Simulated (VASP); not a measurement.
Here is a VASP 6.6.1 calculation.

run.py

```python
from ase.calculators.vasp import Vasp
from ase.eos import EquationOfState
from ase.io import Trajectory
from ase.io import read
from ase.units import GPa

atoms = read('POSCAR')
calc = Vasp(
    directory='calc',
    xc='lda',
    pp='LDA',
    setups='recommended',
    prec='Accurate',
    encut=520,
    ediff=1e-07,
    ismear=-5,
    sigma=0.5,
    lreal=False,
    lasph=True,
    nelm=80,
    algo='Normal',
    isif=2,
    lwave=False,
    lcharg=False,
    kpts=[10, 8, 5],
    gamma=True,
)
atoms.calc = calc
cell = atoms.cell.copy()
volumes, energies = [], []
traj = Trajectory('eos.traj', 'w')
for x in [0.94, 0.96, 0.98, 1.0, 1.02, 1.04, 1.06]:
    atoms.set_cell(cell * x ** (1 / 3), scale_atoms=True)
    volumes.append(atoms.get_volume())
    energies.append(atoms.get_potential_energy())
    traj.write(atoms)
    print(f'{x:5.2f} {volumes[-1]:12.5f} {energies[-1]:14.6f}')

v0, e0, B = EquationOfState(volumes, energies, eos='sj').fit()
print(f'V0 = {v0:.4f} A^3, E0 = {e0:.6f} eV, B = {B / GPa:.2f} GPa')
```

POSCAR

```
HfH3
1.0
    0.0069268900      3.0042163100     -0.0414195700
    1.5693240800      1.5467335100     -3.1597034800
   -4.4386396200      1.5328797300     -3.0311644600
Hf H
2 6
Direct
    0.0100176700      0.4888441400      0.4996368700
    0.0036748900      0.0021054900      0.9937706000
    0.7398688700      0.1346203100      0.3827098700
    0.7563599000      0.6288266500      0.8719587500
    0.2501618100      0.3807542200      0.1239072900
    0.2444335400      0.8734116600      0.6247927200
    0.5043552300      0.7440583300      0.2508666800
    0.4911281000      0.2473791900      0.7523572100
```

Potentials or basis: VASP PAW LDA potentials, release 64 (Hf_pv, H).

The run is started by

```console
$ python run.py
```

Task: Predict the equilibrium volume.

Result: 6.79 Å³/atom.

Task: What does it give for the pressure derivative of the bulk modulus?

Result: 3.7.

Energy against volume, from the lowest point:
```tsv
volume (Å³/atom)	energy (meV/atom)
6.585	2.92
6.725	0.00
6.865	0.04
7.005	2.78
7.145	7.95
7.285	15.34
7.425	24.74
```

Caveat: the cell was scaled at fixed shape and fractional positions, which overstates the stiffness of a crystal with free parameters, most of all of layers and chains. The run has no spin-orbit coupling, so splittings on Hf are missing.

Timing: the LDA equation of state behind this (8 atoms in its input) needed 15 min of wall time on one MPI rank of AMD EPYC 9R45 (Zen 5). The host was shared, so the time is rough.
